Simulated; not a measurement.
A point defect in ZnSnO3

Level of theory: DFT PBE, scalar-relativistic, plane waves, PAW. Run with 420 eV cutoff, 2×2×2 k-mesh, shifted by half a step, Gaussian smearing of 0.01 eV, collinear spin in charge +1, +3 alone.

Host crystal, relaxed:

```cif
data_structure
_symmetry_space_group_name_H-M 'P 1'
_symmetry_Int_Tables_number 1
_cell_length_a 5.6524
_cell_length_b 5.6524
_cell_length_c 5.6524
_cell_angle_alpha 56.403
_cell_angle_beta 56.403
_cell_angle_gamma 56.403
_cell_volume 117.07
loop_
_atom_site_label
_atom_site_type_symbol
_atom_site_fract_x
_atom_site_fract_y
_atom_site_fract_z
_atom_site_occupancy
Zn1 Zn 0.28340 0.28340 0.28340 1
Zn2 Zn 0.78340 0.78340 0.78340 1
Sn1 Sn 0.00186 0.00186 0.00186 1
Sn2 Sn 0.50186 0.50186 0.50186 1
O1 O 0.89330 0.21338 0.60666 1
O2 O 0.60666 0.89330 0.21338 1
O3 O 0.21338 0.60666 0.89330 1
O4 O 0.10666 0.71338 0.39330 1
O5 O 0.71338 0.39330 0.10666 1
O6 O 0.39330 0.10666 0.71338 1
```

Supercell of 40 atoms, rows in host cell vectors: -1 1 1; 1 -1 1; 1 1 -1. Atoms relax at the host's cell from a start displaced at random by 0.06 Å near the defect, so other minima may exist. The cell is small, so energies carry finite-size errors of tenths of an eV. The host's Kohn–Sham gap is 1.10 eV. Atoms are taken from and returned to the elements' standard states. Charged cells are corrected for image charges with the computed static dielectric tensor (mean 18.5) and aligned with the host's potential at far atoms (alignment terms reach 2.18 eV; the program doubts the alignment in some charges, where it is up to 2.18 eV). No band-filling term is added, and the Fermi level counts from the host's valence band top.

The defect is an interstitial at (0.208, 0.917, 0.458) of the host cell.

| charge | E_f at the valence band top (eV) | over the neutral state (eV) | moment (μB) | largest move (Å) | atoms near the site |
| --- | --- | --- | --- | --- | --- |
| +3 | -1.10 | -7.12 | 0.50 | 1.49 | 6 O at 2.09 Å, 1 Zn at 2.48 Å, 1 Sn at 2.78 Å |
| +2 | 0.68 | -5.35 | 0.00 | 1.49 | 6 O at 2.09 Å, 1 Zn at 2.49 Å, 1 Sn at 2.79 Å |
| +1 | 3.46 | -2.57 | 0.50 | 1.45 | 3 O at 2.18 Å, 3 O at 2.27 Å, 1 Zn at 2.31 Å, 1 Sn at 2.88 Å |
| 0 | 6.03 | 0.00 | 0.00 | 1.45 | 3 O at 2.19 Å, 3 O at 2.30 Å, 1 Zn at 2.31 Å, 1 Sn at 2.89 Å |

Among the charges computed the stable one is +3 at the valence band top and stays so across the gap. In charge +2, +1, 0 the extra carrier would gain by moving to a band edge of the host, so it isn't bound in the gap. In charge +3, +1 the cell has partly filled bands: a level of the defect may be part filled, the carrier may sit in the host's bands, or levels may cross between the k points, so transitions that involve it are doubtful. Other sites of the defect weren't tried. Fractional moments come from partly filled bands of the small cell.

Question: Which element is it? Judge by the nearest distance in charge 0 and covalent radii.
A. Se
B. O
C. As
D. Si
E. Sn

Answer: E. The nearest neighbour is O at 2.19 Å, and the summed covalent radii with O are 1.85 Å for As, 1.32 Å for O, 1.86 Å for Se, 1.77 Å for Si, 2.05 Å for Sn, so Sn fits best. Bonds can miss such sums by a tenth of an ångström or more.

Run times: 8 of the runs behind this (inputs of 2 to 41 atoms) needed 6.6 s to 1.9 min of wall time each (median 50 s), on 1 to 4 threads of AMD EPYC 9R45 (Zen 5) or Arm Neoverse V2 (where recorded). Among them: PBE single point (40 atoms), 13 s on 4 threads; PBE relaxation (4 runs, 41 atoms), 60 s to 1.9 min each on 4 threads. Launch command of the longest: `dft run input.yaml --threads 4 --pin off --max-ram 10240MiB --backend cpu --events-out ev --progress --plain --runs-dir out`. This isn't a like-for-like benchmark. Some machines were shared, so the times are rough. The program was a development build.
